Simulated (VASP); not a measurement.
HfGe2:

```xyz
6
Lattice="1.9077 -7.5020 0.0000 1.9077 7.5020 0.0000 0.0000 0.0000 3.7798" Properties=species:S:1:pos:R:3 pbc="T T T"
Hf    1.9077   -5.9116    2.8348
Hf    1.9077    5.9116    0.9449
Ge    1.9077    3.7510    2.8348
Ge    1.9077   -3.7510    0.9449
Ge    1.9077   -0.8852    2.8348
Ge    1.9077    0.8852    0.9449
```

| Quantity | Value |
| --- | --- |
| Program | VASP 6.6.1 |
| Task | relaxation of cell and atoms |
| Functional | PBE |
| Potentials or basis | VASP PAW PBE potentials, release 64 (Hf_pv, Ge_d) |
| Cutoff | 520 eV |
| k mesh | 8 × 8 × 8 |
| Occupations | gaussian, width 0.1 eV |
| Spin | no spin polarisation |

At the start: pressure 0.8 GPa; volume 18.03 Å³/atom.

**Question.** Where does the relaxation end?

**Answer.** Over 11 steps the energy falls by 2.2 meV/atom and the volume is 18.11 Å³/atom (+0.4 %); space group Cmcm (No. 63, to 0.05 Å).

The path:
| step | energy change (eV) | largest force (eV/Å) | pressure (GPa) | volume (Å³) |
| --- | --- | --- | --- | --- |
| 1 | 0.0000 | 0.2602 | 0.81 | 108.19 |
| 2 | -0.0059 | 0.1444 | -0.70 | 109.63 |
| 3 | -0.0062 | 0.1625 | -0.59 | 109.39 |
| 4 | -0.0110 | 0.0611 | -0.32 | 108.99 |
| 5 | -0.0118 | 0.0289 | 0.04 | 108.62 |
| 6 | -0.0119 | 0.0088 | 0.04 | 108.71 |
| 7 | -0.0130 | 0.0125 | -0.02 | 108.68 |
| 8 | -0.0131 | 0.0173 | -0.02 | 108.68 |
| 9 | -0.0131 | 0.0195 | -0.01 | 108.67 |
| 10 | -0.0131 | 0.0189 | 0.00 | 108.68 |
| 11 | -0.0132 | 0.0064 | 0.02 | 108.67 |

Final structure:
```
Hf Ge
1.0
     1.91448   -7.47169    0.00000
     1.91448    7.47169    0.00000
     0.00000    0.00000    3.79855
Hf Ge
2 4
Cartesian
  1.9145 -5.9075 2.8489
  1.9145 5.9075 0.9496
  1.9145 3.7340 2.8489
  1.9145 -3.7340 0.9496
  1.9145 -0.9179 2.8489
  1.9145 0.9179 0.9496
```

Time and hardware: the PBE cell relaxation behind this (6 atoms in its input) took 41 min of wall time on one MPI rank of Intel Xeon Platinum 8488C (Sapphire Rapids). Launch command: `mpirun -np 1 vasp_std > vasp.out`. The host was shared with other jobs, which can slow a run.
